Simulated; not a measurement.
VO2:

```
V O
1.0
     2.51207   -1.53360    0.00000
     2.51207    1.53360    0.00000
    -1.55291    0.00000    4.80323
V O
1 2
Direct
  0.00000 0.00000 0.00000
  0.26167 0.26167 0.79892
  0.73833 0.73833 0.20108
```

The cell comes from a database or a generator and needn't be the stable form of this composition.

Program: an electronic-structure code. Alike in all runs: potentials or basis built-in PAW; spin collinear, ferromagnetic start; cell as given; cutoff (eV) 420.

Problem. Order these runs on this cell by their band gap on the k mesh, lowest first.
A. level PBE; k mesh 10 × 10 × 6; smearing gaussian 0.03 eV; mesh quality not flagged
B. level HSEsol; k mesh 5 × 5 × 3; smearing fermi-dirac 0.05 eV; points for each segment of the path 4; mesh quality coarse
C. level PBEsol0; k mesh 5 × 5 × 3; smearing fermi-dirac 0.05 eV; points for each segment of the path 4; mesh quality coarse

Solution. A (metal), B (1.90 eV), C (2.67 eV).

Caveats: some runs use coarse meshes; the magnetic or orbital state may not be the lowest (some runs); forces of over 1 eV/Å show positions far from the minimum, so gaps and moduli don't describe the material at rest (some runs); semilocal functionals often make such compounds metallic where correlation or magnetic order opens a gap, which also shifts bond lengths (some runs).

Wall times with 3 atoms in the input: PBE single point, 27 s; HSEsol band structure, 9.6 min; PBEsol0 band structure, 11 min. They ran on 2 threads of Intel Xeon at 2.5 GHz (Skylake/Cascade Lake). This isn't a like-for-like benchmark. The hosts were shared, so the times are rough. The program was a development build.
